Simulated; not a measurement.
# HRh, space group Fm-3m: a charge-density difference against the sublattices

Program: the program's Python interface.

Notebook, run cell by cell (the value of a cell's last expression is shown):

**Cell 1**
```python
import dft as az
import numpy as np
```

**Cell 2**
```python
VECTORS = np.array([
    [0.0, 2.01247888, 2.01247888],
    [2.01247888, 0.0, 2.01247888],
    [2.01247888, 2.01247888, 0.0],
])
SITES = [
    ("H", (0.5, 0.5, 0.5)),
    ("Rh", (0.0, 0.0, 0.0)),
]


def make_crystal(cell):
    crystal = az.Crystal(lattice=az.Lattice.of(cell))
    for symbol, position in SITES:
        crystal = crystal.atom(symbol, position)
    return crystal
```

**Cell 3**
```python
# one cutoff and one grid for all runs, so that the fields can be subtracted
def solve(crystal):
    return (
        crystal.calculation()
        .functional("pbesol")
        .occupations("cold")
        .basis(460, grid_basis="typed")
        .kpoints(12, 12, 12)
        .density()  # keep the density on its grid
        .run(threads=1)
    )
```

**Cell 4**
```python
whole = solve(make_crystal(VECTORS))
difference = whole.density().channels[0].density_e_per_ang3.copy()
binding = whole.report["free_energy_ev"]
for element in ["H", "Rh"]:
    part = az.Crystal(lattice=az.Lattice.of(VECTORS))
    for symbol, position in SITES:
        if symbol == element:
            part = part.atom(symbol, position)
    alone = solve(part)
    difference -= alone.density().channels[0].density_e_per_ang3
    binding -= alone.report["free_energy_ev"]
    print(f"{element} sublattice: {alone.report['n_electrons']:g} electrons, {alone.report['n_iterations']} iterations")
```
Output:
```text
H sublattice: 1 electrons, 5 iterations
Rh sublattice: 17 electrons, 6 iterations
```

**Cell 5**
```python
voxel = abs(np.linalg.det(VECTORS)) / difference.size
print(f"energy of the crystal less its unpolarised sublattices: {binding / len(SITES):.4f} eV/atom")
print(f"net charge of the difference {difference.sum() * voxel:.5f} e, charge rearranged {0.5 * np.abs(difference).sum() * voxel:.3f} e")
print(f"extremes {difference.min():.4f} and {difference.max():.4f} e/A^3")
for (symbol, position) in SITES:
    index = tuple(int(round(p * n)) % n for p, n in zip(position, difference.shape))
    print(f"  change of the pseudo-density at the grid point nearest {symbol}: {difference[index]:+.4f} e/A^3")
profile = difference.mean(axis=(0, 1))
print("planar mean along the third vector:", np.round(profile[:: max(len(profile) // 12, 1)], 4))
```
Output:
```text
energy of the crystal less its unpolarised sublattices: -1.4423 eV/atom
net charge of the difference -0.00000 e, charge rearranged 0.176 e
extremes -0.1872 and 0.2768 e/A^3
  change of the pseudo-density at the grid point nearest H: +0.2768 e/A^3
  change of the pseudo-density at the grid point nearest Rh: +0.0033 e/A^3
planar mean along the third vector: [ 0.0034 -0.0016 -0.009  -0.0097 -0.0053 -0.0009  0.0019  0.0039  0.0061
  0.0083  0.0093  0.0083  0.0061  0.0039  0.0019 -0.0009 -0.0053 -0.0097
 -0.009  -0.0016]
```

What to keep in mind:
- The run is spin-unpolarised.
- The mesh is modest for a metal, so energies can be off by several to tens of meV an atom and pressures by half a GPa or more; differences at equal mesh fare better.
- The fields are valence quantities on the plane-wave grid; their values near the nuclei depend on the potentials.
- This cell is a computed structure, which may not be the phase found in nature.
- Charge moved counts every rearrangement, bonding and polarisation too, and is no transfer between atoms; the bare sublattices are artificial references. Values near the nuclei depend on the potentials.
- Wall time of the script: 2.7 s on 1 thread of Arm Neoverse V2 (shared host), peak memory 0.33 GiB.
